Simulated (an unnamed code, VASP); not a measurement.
One calculation of CdO, two programs

The input INCAR:

```
PREC     = Accurate       # precision mode
ENCUT    = 520            # plane-wave cutoff, eV
EDIFF    = 1E-7           # SCF threshold, eV
ISMEAR   = -1             # smearing method
SIGMA    = 0.05           # smearing width, eV
LREAL    = False          # projectors in reciprocal space
LASPH    = True           # aspherical terms in the spheres
NELM     = 100            # most SCF steps
ALGO     = Normal         # electronic algorithm
ISIF     = 2              # what is computed and relaxed
LWAVE    = False          # write WAVECAR
LCHARG   = False          # write CHGCAR
GGA      = PE             # functional
NBANDS   = 26             # bands
```

The input KPOINTS:

```
regular mesh
0
Gamma
  8 8 5
```

The input POSCAR:

```
CdO
1.0
    3.6680270680      0.0000000000      0.0000000000
   -1.8340135340      3.1766046227      0.0000000000
    0.0000000000      0.0000000000      5.7664322627
Cd O
2 2
Direct
    0.3333333333      0.6666666667      0.9986615200
    0.6666666667      0.3333333333      0.4986615200
    0.3333333333      0.6666666667      0.3862384800
    0.6666666667      0.3333333333      0.8862384800
```

input.yaml

```yaml
crystal:
  lattice:
    - [3.668027068, 0.0, 0.0]
    - [-1.834013534, 3.1766046227, 0.0]
    - [0.0, 0.0, 5.7664322627]
  atoms:
    - { symbol: Cd, position: [0.3333333333, 0.6666666667, 0.99866152] }
    - { symbol: Cd, position: [0.6666666667, 0.3333333333, 0.49866152] }
    - { symbol: O, position: [0.3333333333, 0.6666666667, 0.38623848] }
    - { symbol: O, position: [0.6666666667, 0.3333333333, 0.88623848] }
hamiltonian:
  xc: pbe
  pseudopotentials: { kind: paw }
kpoints:
  mp_grid: { grid: [8, 8, 5] }
scf:
  occupations: { method: fermi_dirac, width: 0.05 }
output:
  forces: true
  stress: true
  eigenvalues: true
  write_density: true
  write_potential: true
  elf: true
  volumetric_format: npy
```

Change from the starting cell: volume scaled by 1.02.

Alike in both runs: task single point; functional PBE; k mesh 8 × 8 × 5; occupations fermi-dirac, width 0.05 eV; no spin polarisation.

```csv
,VASP,unnamed code
version,VASP 6.6.1,unnamed code
potentials or method,"VASP PAW PBE potentials, release 64 (Cd, O)",unnamed-code PAW
plane-wave cutoff (eV),520,420
valence electrons in the cell,36,52
```

The unnamed code gave:

| Quantity | Value |
| --- | --- |
| gap on the k mesh at the Fermi level (eV) | none |
| pressure (GPa) | 0.6 |
| largest component of the traceless stress (GPa) | 0.06 |

Task: What did VASP give for the same quantities?

Result: gap on the k mesh at the Fermi level (eV): none; pressure (GPa): 1.7; largest component of the traceless stress (GPa): 0.01.

A gap of «none» marks a metal or a gap that the smearing closes. The two sets of potentials don't hold the same shells in valence.

Caveats: the pressure holds a Pulay correction of +0.4 GPa for the finite cutoff (unnamed code).

Cost of the runs:

- unnamed code: 5 s of wall time on 1 thread of an Intel Xeon at 2.3 GHz, started by `dft run input.yaml --threads 1 --pin off --max-ram 3584MiB --backend cpu --events-out ev --progress --plain --runs-dir out`.

Each time is that of a single run on a shared host, so it is rough. A run may also have computed things that aren't shown. The unnamed code was a development build. These times show the scale of the cost.
